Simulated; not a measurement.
Space group P3m1 (No. 156). a = 3.264 Å, b = 3.264 Å, c = 10.713 Å, α = 90.00°, β = 90.00°, γ = 120.00°
| atom | site | symmetry | x | y | z |
| --- | --- | --- | --- | --- | --- |
| In | 1a | 3m. | 0.0000 | 0.0000 | 0.9979 |
| Ga | 1c | 3m. | 0.6667 | 0.3333 | 0.2594 |
| Ga | 1c | 3m. | 0.6667 | 0.3333 | 0.7380 |
| Ga | 1a | 3m. | 0.0000 | 0.0000 | 0.4986 |
| N | 1c | 3m. | 0.6667 | 0.3333 | 0.0798 |
| N | 1c | 3m. | 0.6667 | 0.3333 | 0.5561 |
| N | 1a | 3m. | 0.0000 | 0.0000 | 0.3167 |
| N | 1a | 3m. | 0.0000 | 0.0000 | 0.7954 |

Equation of state of this InGa3N4 structure (not necessarily the ground state), with shape and atoms relaxed at each volume where symmetry leaves them free. Computed with DFT PBEsol, scalar-relativistic, plane waves, PAW.

Settings: cutoff 420 eV, Γ-centred mesh 12×12×4 on the computed 8-atom cell, Gaussian smearing of 0.02 eV; no spin polarisation.

```
V (Å³/atom) E − E(largest V) (meV/atom) P (GPa) gap on mesh (eV)
     10.873                        63.29    28.60              1.07
     11.244                         7.80    19.62              0.98
     11.614                       -28.54    11.99              0.88
     11.985                       -48.58     5.51              0.78
     12.356                       -54.79     0.00              0.68
     12.726                       -49.24    -4.68              0.58
     13.097                       -33.68    -8.65              0.48
     13.591                         0.00   -13.03              0.34
```

Problem. Fit a third-order Birch–Murnaghan equation to E(V).

Solution. V0 = 12.36 Å³/atom, B0 = 169 GPa, B0' = 4.4.

Wall times with 8 atoms in the input, where recorded: PBEsol cell relaxation, 57 s on 4 threads; PBEsol fixed-volume relaxation (7 runs), 65 s to 1.8 min each on 2 threads. They ran on Arm Neoverse V1. Launch command of the longest: `dft run input.yaml --threads 2 --pin off --max-ram 5120MiB --backend cpu --events-out ev --progress --plain --runs-dir out`. Each time covers all that its run computed. The hosts were shared, and the program was a development build.
